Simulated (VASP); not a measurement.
# SnS₂, self-consistent run: which settings are enough?

SnS₂, sheet, 3 atoms in the cell. AM05; PAW potentials S, Sn_d (PBE set). VASP 6.6.1.

Wanted: energy within 1 meV/atom.

What the run is for: comparing ways to reach the ground state; Accuracy asked: standard.

POSCAR:
```
SnS2
1.0
    3.6390000000      0.0000000000      0.0000000000
   -1.8195000000     -3.1514664444      0.0000000000
    0.0000000000      0.0000000000    -18.9340000000
S Sn
2 1
Direct
    0.0000000000      0.0000000000      0.4225203338
    0.3333333334      0.6666666666      0.5774796662
    0.6666666667      0.3333333333      0.5000000000
```

## Way to the ground state (with a PBE run first, the time holds both)

| Way to the ground state (with a PBE run first, the time holds both) | Energy less reference (meV/atom) | Time (s) |
|---|---|---|
| PBE orbitals, then all bands at once (ALGO All, ISEARCH 1): 19 + 60 SCF iterations | 0.0 | 161 |
| plain run (ALGO Normal): 70 SCF iterations | crashed | 107 |
| PBE orbitals, then ALGO Normal: 31 SCF iterations | crashed | 67 |
| ALGO Fast: 100 SCF iterations | no result | 180 |
| all bands at once from scratch: 44 SCF iterations | 0.0 | 127 |
| PBE orbitals, then damped steps (TIME 0.2): 8 SCF iterations | crashed | 26 |
| PBE orbitals, then damped steps (TIME 0.5): 8 SCF iterations | crashed | 26 |
| linear mixing: 100 SCF iterations | no result | 153 |
| slow linear mixing: 200 SCF iterations | no result | 323 |
| more empty bands: 47 SCF iterations | crashed | 92 |

Chosen: all bands at once from scratch: 44 SCF iterations, the fastest of those that reach the lowest result within the tolerance.

VASP's message at the runs that stop: EDDAV: Call to ZHEGV failed. Returncode = 10 2 16.

VASP's message at the runs that stop: ERROR FEXCP: supplied Exchange-correletion table is too small, maximal index : 3998.

## The input

INCAR:
```
SYSTEM = SnS2
GGA = AM
LDIPOL = .TRUE.
IDIPOL = 3
DIPOL = 0.5 0.5 0.500
ISMEAR = 0
SIGMA = 0.03
LWAVE = .FALSE.
LCHARG = .FALSE.
ISIF = 0
NELM = 100
ALGO = All
PREC = Accurate
LASPH = .TRUE.
LREAL = .FALSE.
EDIFF = 1E-6
GGA_COMPAT = .FALSE.
ENCUT = 400
EFERMI = MIDGAP
NELMDL = -8
ISEARCH = 1
```

KPOINTS:
```
k-points
0
Gamma
  5 5 1
```

Commands:
```
cat potpaw_PBE.64/S/POTCAR potpaw_PBE.64/Sn_d/POTCAR > POTCAR
mpirun -np 1 vasp_std > vasp.out
```

The chosen input took VASP 6.6.1 127 s on 1 core (Intel Xeon Platinum 8259CL @ 2.50GHz (Skylake/Cascade Lake)), a shared host.
